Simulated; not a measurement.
The elements of this relaxed crystal are hidden behind letters.

```
lattice vectors (Å)
   0.0000    2.9876    2.9876
   2.9876    0.0000    2.9876
   2.9876    2.9876    0.0000
fractional positions
X 0.0000 0.0000 0.0000
Z 0.5000 0.5000 0.5000
```

All numbers below come from an electronic-structure code, DFT PBE, scalar-relativistic, plane waves, PAW. The final run on the 2-atom cell used 420 eV, a Γ-centred 10×10×10 mesh, 0.02 eV smearing and no spin polarisation.

```
Space group                                 : Fm-3m (No. 225)
Conventional cell                           : a = 5.975 Å
Volume per atom                             : 26.67 Å³
Density                                     : 4.73 g/cm³
Energy over the elements                    : −0.818 eV/atom
Gap on the 10×10×10 mesh of the 2-atom cell : 0.45 eV
```

Energies are uncorrected and count from the elements' standard states at the same level.

Question: X is an s-block element of period 3 and Z is a p-block element of period 5. Which elements are they?

Answer: X = Mg, Z = Te, so the formula is MgTe, here in the rock salt type. Density times volume gives a mean mass of 4.73 × 26.67/1.6605 = 76.0 u per atom, and this set has 76.0 u. Among the elements that the hints allow, noble gases aside, only these give it. Around Mg lie 6 Te at 2.99 Å; Te has 6 Mg at 2.99 Å.

These runs have no spin–orbit coupling, which can matter for Te. Kohn–Sham gaps at this level usually fall short of measured ones. The missing spin–orbit coupling can work the other way here. Symmetry constrained the relaxation, so the result can be a saddle point. Another cell of MgTe relaxed alike, in P6_3mc (a cell as deposited in COD), lies 65 meV/atom lower, so this cell isn't the stable form at this level.

Wall times, where recorded: PBE single point (2 atoms), 0.66 s; PBE cell relaxation (2 runs, 2 to 4 atoms), 6.9 to 8.5 s each. They ran on one thread of Intel Xeon 6975P-C (Granite Rapids). Launch command: `dft run input.yaml --threads 1 --pin off --max-ram 2560MiB --backend cpu --events-out ev --progress --plain --runs-dir out`. Each time covers all that its run computed. The hosts were shared, and the program was a development build.
